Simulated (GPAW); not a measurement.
# CuO (P4/mmm) in GPAW: further runs, part 2 of 2

GPAW 26.7.0.

## (3) Relaxation of cell and atoms, BLYP

Contents of run.py:

```python
from ase.filters import FrechetCellFilter
from ase.io import read, write
from ase.optimize import BFGS
from gpaw import GPAW, PW, setup_paths

setup_paths.insert(0, '.')

atoms = read('CuO.xyz')

calc = GPAW(mode=PW(800),
            xc='BLYP',
            kpts={'size': (4, 4, 4), 'gamma': True},
            occupations={'name': 'fermi-dirac', 'width': 0.05},
            nbands=47,
            convergence={'density': 1e-06, 'energy': 1e-06, 'eigenstates': 1e-10},
            eigensolver='davidson',
            maxiter=150,
            txt='gpaw.txt')
atoms.calc = calc
opt = BFGS(FrechetCellFilter(atoms), trajectory='relax.traj', logfile='-')
done = opt.run(fmax=0.02, steps=40)
calc.write('gs.gpw')
write('result.traj', atoms)
print('Converged:', done)
print('Cell:', atoms.cell.cellpar().round(4))
print('Volume:', round(atoms.get_volume(), 4))
print(atoms.get_scaled_positions().round(5))
```

Contents of CuO.xyz:

```xyz
6
Lattice="4.1609370000 0.0000000000 0.0000000000 0.0000000000 4.1609370000 0.0000000000 0.0000000000 0.0000000000 3.8876430000" Properties=species:S:1:pos:R:3 pbc="T T T"
Cu     2.0804685000      0.0000000000      1.9438215000
Cu     0.0000000000      2.0804685000      1.9438215000
Cu     0.0000000000      0.0000000000      0.0000000000
O      0.0000000000      0.0000000000      1.9438215000
O      2.0804685000      0.0000000000      0.0000000000
O      0.0000000000      2.0804685000      0.0000000000
```

Potentials or basis: PAW data sets generated in the run's folder for this functional, pw.

Run with:

```
$ gpaw-setup -f BLYP Cu O
$ OMP_NUM_THREADS=1 python run.py
```

gpaw.txt:

```text
__  _  _
 | _ |_)|_||  |
 |__||  | ||/\| - 26.7.0

Input parameters:
  mode=PW(ecut=800.0),
  convergence={'density': 1e-06, 'energy': 1e-06, 'eigenstates': 1e-10},
  eigensolver=Davidson(niter=2),
  kpts=MonkhorstPack(size=(4, 4, 4), gamma=True),
  maxiter=150,
  nbands=47,
  occupations=Occupations(name='fermi-dirac', width=0.05),
  xc=XC(name='BLYP')

Diagonalizing LCAO Hamiltonian
Converting LCAO to pw mode
    .---------.
   /|         |
  / |         |
 *  |         |
 | Cu         |
 O  .-Cu------.
 | O         /
 |/         /
 Cu---O----*

Atoms  # Å, Bohr magnetons
|   | symbol |        x |        y |        z |    initial magnetic moments |
|---|--------|----------|----------|----------|-----------------------------|
| 0 |     Cu | 2.080468 | 0.000000 | 1.943822 | ( 0.0000,  0.0000,  0.0000) |
| 1 |     Cu | 0.000000 | 2.080468 | 1.943822 | ( 0.0000,  0.0000,  0.0000) |
| 2 |     Cu | 0.000000 | 0.000000 | 0.000000 | ( 0.0000,  0.0000,  0.0000) |
| 3 |      O | 0.000000 | 0.000000 | 1.943822 | ( 0.0000,  0.0000,  0.0000) |
| 4 |      O | 2.080468 | 0.000000 | 0.000000 | ( 0.0000,  0.0000,  0.0000) |
| 5 |      O | 0.000000 | 2.080468 | 0.000000 | ( 0.0000,  0.0000,  0.0000) |
[... 154 lines left out ...]
convergence criteria:
- Maximum integral of absolute [dens]ity change: 1e-06 electrons / valence electron
- Maximum [total energy] change in last 3 cyles: 1e-06 eV / valence electron
- Maximum integral of absolute [eigenst]ate change: 1e-10 eV^2 / valence electron
maximum number of iterations: 150

SCF iterations
|iter     | |      energy | eigst |  dens |
|---------|-|-------------|-------|-------|
|iter:   1| |  -35.940459 | +0.25 |       |
|iter:   2| |  -32.056263 | -1.43 | -0.88 |
|iter:   3| |  -26.323463 | -0.69 | -0.96 |
|iter:   4| |  -26.312021 | -1.96 | -1.48 |
|iter:   5| |  -26.038843 | -2.38 | -1.41 |
|iter:   6| |  -25.969061 | -2.85 | -1.62 |
|iter:   7| |  -25.935570 | -3.31 | -1.90 |
|iter:   8| |  -25.928981 | -3.79 | -2.31 |
|iter:   9| |  -25.927861 | -4.70 | -2.63 |
|iter:  10| |  -25.927894 | -5.37 | -3.27 |
|iter:  11| |  -25.927885c| -6.49 | -3.76 |
|iter:  12| |  -25.927885c| -7.37 | -4.57 |
|iter:  13| |  -25.927885c| -8.02 | -5.02 |
|iter:  14| |  -25.927885c| -8.86 | -5.50 |
|iter:  15| |  -25.927885c| -9.59 | -6.07c|
|iter:  16| |  -25.927885c|-10.55c| -6.82c|
[... 53 lines left out ...]
Forces  # eV/Ang
|        x |        y |       z |
|----------|----------|---------|
|  0.00000 | -0.00000 | 0.00000 |  # Cu   0
| -0.00000 |  0.00000 | 0.00000 |  # Cu   1
| -0.00000 |  0.00000 | 0.00000 |  # Cu   2
| -0.00000 |  0.00000 | 0.00000 |  # O    3
|  0.00000 |  0.00000 | 0.00000 |  # O    4
| -0.00000 |  0.00000 | 0.00000 |  # O    5

Interpolating wave functions to new cell
    .---------.
   /|         |
  / |         |
 *  |         |
 | Cu         |
 |  .---------.
 O O  Cu     /
 |/         /
 Cu---O----*

Atoms  # Å, Bohr magnetons
|   | symbol |         x |         y |        z |    initial magnetic moments |
|---|--------|-----------|-----------|----------|-----------------------------|
| 0 |     Cu |  2.083109 | -0.000000 | 1.946782 | ( 0.0000,  0.0000,  0.0000) |
| 1 |     Cu | -0.000000 |  2.083109 | 1.946782 | ( 0.0000,  0.0000,  0.0000) |
| 2 |     Cu | -0.000000 |  0.000000 | 0.000000 | ( 0.0000,  0.0000,  0.0000) |
| 3 |      O | -0.000000 |  0.000000 | 1.946782 | ( 0.0000,  0.0000,  0.0000) |
| 4 |      O |  2.083109 |  0.000000 | 0.000000 | ( 0.0000,  0.0000,  0.0000) |
| 5 |      O | -0.000000 |  2.083109 | 0.000000 | ( 0.0000,  0.0000,  0.0000) |
[... 241 lines left out ...]
         Cu
       O    Cu
         O
       Cu   O

Atoms  # Å, Bohr magnetons
|   | symbol |        x |        y |         z |    initial magnetic moments |
|---|--------|----------|----------|-----------|-----------------------------|
| 0 |     Cu | 2.113450 | 0.000000 |  1.979326 | ( 0.0000,  0.0000,  0.0000) |
| 1 |     Cu | 0.000000 | 2.113450 |  1.979326 | ( 0.0000,  0.0000,  0.0000) |
| 2 |     Cu | 0.000000 | 0.000000 |  0.000000 | ( 0.0000,  0.0000,  0.0000) |
| 3 |      O | 0.000000 | 0.000000 |  1.979326 | ( 0.0000,  0.0000,  0.0000) |
| 4 |      O | 2.113450 | 0.000000 |  0.000000 | ( 0.0000,  0.0000,  0.0000) |
| 5 |      O | 0.000000 | 2.113450 | -0.000000 | ( 0.0000,  0.0000,  0.0000) |

Unit cell  # Å
| periodic |        x |         y |         z |  lengths |    angles |
|----------|----------|-----------|-----------|----------|-----------|
|      yes | 4.226901 | -0.000000 |  0.000000 | 4.226901 | 90.000000 |
|      yes | 0.000000 |  4.226901 | -0.000000 | 4.226901 | 90.000000 |
|      yes | 0.000000 | -0.000000 |  3.958652 | 3.958652 | 90.000000 |
[... 209 lines left out ...]
|         33 |        16.307 |     0.000 |
|         34 |        18.161 |     0.000 |
|        ... |               |           |
|         46 |        26.119 |     0.000 |

No gap
No difference between direct/indirect transitions

Stress tensor  # eV/Ang^3
|         x |         y |        z |
|-----------|-----------|----------|
| -0.011337 |  0.000000 | 0.000000 |
|  0.000000 | -0.011337 | 0.000000 |
|  0.000000 |  0.000000 | 0.011123 |

Forces  # eV/Ang
|        x |       y |       z |
|----------|---------|---------|
|  0.00000 | 0.00000 | 0.00000 |  # Cu   0
|  0.00000 | 0.00000 | 0.00000 |  # Cu   1
| -0.00000 | 0.00000 | 0.00000 |  # Cu   2
|  0.00000 | 0.00000 | 0.00000 |  # O    3
|  0.00000 | 0.00000 | 0.00000 |  # O    4
|  0.00000 | 0.00000 | 0.00000 |  # O    5

Interpolating wave functions to new cell

         Cu
       O    Cu
         O
       Cu   O

Atoms  # Å, Bohr magnetons
|   | symbol |        x |         y |         z |    initial magnetic moments |
|---|--------|----------|-----------|-----------|-----------------------------|
| 0 |     Cu | 2.116484 | -0.000000 |  1.981147 | ( 0.0000,  0.0000,  0.0000) |
| 1 |     Cu | 0.000000 |  2.116484 |  1.981147 | ( 0.0000,  0.0000,  0.0000) |
| 2 |     Cu | 0.000000 |  0.000000 |  0.000000 | ( 0.0000,  0.0000,  0.0000) |
| 3 |      O | 0.000000 | -0.000000 |  1.981147 | ( 0.0000,  0.0000,  0.0000) |
| 4 |      O | 2.116484 |  0.000000 |  0.000000 | ( 0.0000,  0.0000,  0.0000) |
| 5 |      O | 0.000000 |  2.116484 | -0.000000 | ( 0.0000,  0.0000,  0.0000) |

Unit cell  # Å
| periodic |        x |         y |         z |  lengths |    angles |
|----------|----------|-----------|-----------|----------|-----------|
|      yes | 4.232968 | -0.000000 | -0.000000 | 4.232968 | 90.000000 |
|      yes | 0.000000 |  4.232968 | -0.000000 | 4.232968 | 90.000000 |
|      yes | 0.000000 | -0.000000 |  3.962295 | 3.962295 | 90.000000 |
[... 207 lines left out ...]
|         33 |        16.248 |     0.000 |
|         34 |        18.098 |     0.000 |
|        ... |               |           |
|         46 |        26.042 |     0.000 |

No gap
No difference between direct/indirect transitions

Stress tensor  # eV/Ang^3
|         x |         y |        z |
|-----------|-----------|----------|
| -0.009026 |  0.000000 | 0.000000 |
|  0.000000 | -0.009026 | 0.000000 |
|  0.000000 |  0.000000 | 0.015112 |

Forces  # eV/Ang
|        x |        y |       z |
|----------|----------|---------|
|  0.00000 |  0.00000 | 0.00000 |  # Cu   0
| -0.00000 |  0.00000 | 0.00000 |  # Cu   1
|  0.00000 | -0.00000 | 0.00000 |  # Cu   2
|  0.00000 |  0.00000 | 0.00000 |  # O    3
|  0.00000 | -0.00000 | 0.00000 |  # O    4
|  0.00000 |  0.00000 | 0.00000 |  # O    5
[... 495 lines left out ...]
Stress tensor  # eV/Ang^3
|         x |         y |         z |
|-----------|-----------|-----------|
| -0.002121 | -0.000000 |  0.000000 |
| -0.000000 | -0.002121 | -0.000000 |
|  0.000000 | -0.000000 |  0.024260 |

Forces  # eV/Ang
|        x |       y |       z |
|----------|---------|---------|
| -0.00000 | 0.00000 | 0.00000 |  # Cu   0
| -0.00000 | 0.00000 | 0.00000 |  # Cu   1
|  0.00000 | 0.00000 | 0.00000 |  # Cu   2
|  0.00000 | 0.00000 | 0.00000 |  # O    3
| -0.00000 | 0.00000 | 0.00000 |  # O    4
| -0.00000 | 0.00000 | 0.00000 |  # O    5

Interpolating wave functions to new cell

         Cu
       O    Cu
         O
       Cu   O

Atoms  # Å, Bohr magnetons
|   | symbol |         x |        y |        z |    initial magnetic moments |
|---|--------|-----------|----------|----------|-----------------------------|
| 0 |     Cu |  2.152288 | 0.000000 | 1.968428 | ( 0.0000,  0.0000,  0.0000) |
| 1 |     Cu |  0.000000 | 2.152288 | 1.968428 | ( 0.0000,  0.0000,  0.0000) |
| 2 |     Cu | -0.000000 | 0.000000 | 0.000000 | ( 0.0000,  0.0000,  0.0000) |
| 3 |      O |  0.000000 | 0.000000 | 1.968428 | ( 0.0000,  0.0000,  0.0000) |
| 4 |      O |  2.152288 | 0.000000 | 0.000000 | ( 0.0000,  0.0000,  0.0000) |
| 5 |      O |  0.000000 | 2.152288 | 0.000000 | ( 0.0000,  0.0000,  0.0000) |

Unit cell  # Å
| periodic |        x |        y |         z |  lengths |    angles |
|----------|----------|----------|-----------|----------|-----------|
|      yes | 4.304577 | 0.000000 | -0.000000 | 4.304577 | 90.000000 |
|      yes | 0.000000 | 4.304577 |  0.000000 | 4.304577 | 90.000000 |
|      yes | 0.000000 | 0.000000 |  3.936856 | 3.936856 | 90.000000 |
[... 217 lines left out ...]
Stress tensor  # eV/Ang^3
|        x |         y |         z |
|----------|-----------|-----------|
| 0.002841 |  0.000000 |  0.000000 |
| 0.000000 |  0.002841 | -0.000000 |
| 0.000000 | -0.000000 |  0.027305 |

Forces  # eV/Ang
|       x |        y |       z |
|---------|----------|---------|
| 0.00000 | -0.00000 | 0.00000 |  # Cu   0
| 0.00000 |  0.00000 | 0.00000 |  # Cu   1
| 0.00000 |  0.00000 | 0.00000 |  # Cu   2
| 0.00000 | -0.00000 | 0.00000 |  # O    3
| 0.00000 |  0.00000 | 0.00000 |  # O    4
| 0.00000 | -0.00000 | 0.00000 |  # O    5

Interpolating wave functions to new cell

         Cu
       O    Cu
         O
       Cu   O
[... 1009 lines left out ...]
Forces  # eV/Ang
|        x |        y |       z |
|----------|----------|---------|
| -0.00000 |  0.00000 | 0.00000 |  # Cu   0
|  0.00000 | -0.00000 | 0.00000 |  # Cu   1
| -0.00000 |  0.00000 | 0.00000 |  # Cu   2
|  0.00000 |  0.00000 | 0.00000 |  # O    3
|  0.00000 | -0.00000 | 0.00000 |  # O    4
| -0.00000 |  0.00000 | 0.00000 |  # O    5

# Writing to gs.gpw (mode='')
```

What came out:

- Free energy: -26.1106 eV
- Relaxed volume: 12.35 Å³/atom
- Relaxed cell: a = 4.398 Å, b = 4.398 Å, c = 3.832 Å, α = 90.00°, β = 90.00°, γ = 90.00°
- Space group after relaxing (to 0.05 Å): P4/mmm (No. 123)
- Energy gained by relaxing: 25.7 meV/atom
- Ionic steps: 11
- Pressure after relaxing: 0.0 GPa
- Band gap on the k mesh: none (metal or under the smearing width)

The path:
| step | energy change (eV) | largest force (eV/Å) | pressure (GPa) | volume (Å³) |
| --- | --- | --- | --- | --- |
| 1 | 0.0000 | 0.0000 | 8.11 | 67.31 |
| 2 | -0.0146 | 0.0000 | 7.43 | 67.58 |
| 3 | -0.1030 | 0.0000 | 0.62 | 70.73 |
| 4 | -0.1055 | 0.0000 | 0.16 | 71.00 |
| 5 | -0.1088 | 0.0000 | -0.37 | 71.35 |
| 6 | -0.1158 | 0.0000 | -1.07 | 71.96 |
| 7 | -0.1306 | 0.0000 | -1.76 | 72.95 |
| 8 | -0.1473 | 0.0000 | -1.73 | 74.12 |
| 9 | -0.1560 | 0.0000 | -0.76 | 74.67 |
| 10 | -0.1552 | 0.0000 | -0.30 | 74.46 |
| 11 | -0.1541 | 0.0000 | -0.02 | 74.11 |

Final structure:
```yaml
crystal:
  lattice:
    - [4.39761, 0.00000, 0.00000]
    - [0.00000, 4.39761, 0.00000]
    - [0.00000, 0.00000, 3.83232]
  atoms:
    - { symbol: Cu, position: [0.50000, 0.00000, 0.50000] }
    - { symbol: Cu, position: [0.00000, 0.50000, 0.50000] }
    - { symbol: Cu, position: [0.00000, 0.00000, 0.00000] }
    - { symbol: O, position: [0.00000, 0.00000, 0.50000] }
    - { symbol: O, position: [0.50000, 0.00000, 0.00000] }
    - { symbol: O, position: [0.00000, 0.50000, 0.00000] }
```

Caveat: the k mesh is coarse (spacing up to 0.40 Å⁻¹), so the values aren't converged; with this Cu data set, volumes or pressures lay over 1.5 % or 2 GPa off other programs in two to four cells of ten; the real-space grid changes only in steps as the cell moves; an odd number of electrons without spin polarisation forces a metal; a magnetic or distorted state may lie lower; the run has no spin polarisation; semilocal functionals often make such compounds metallic where correlation or magnetic order opens a gap, which also shifts bond lengths. With open d or f shells a metallic result of BLYP can be an artefact of self-interaction; +U or a hybrid may open a gap.
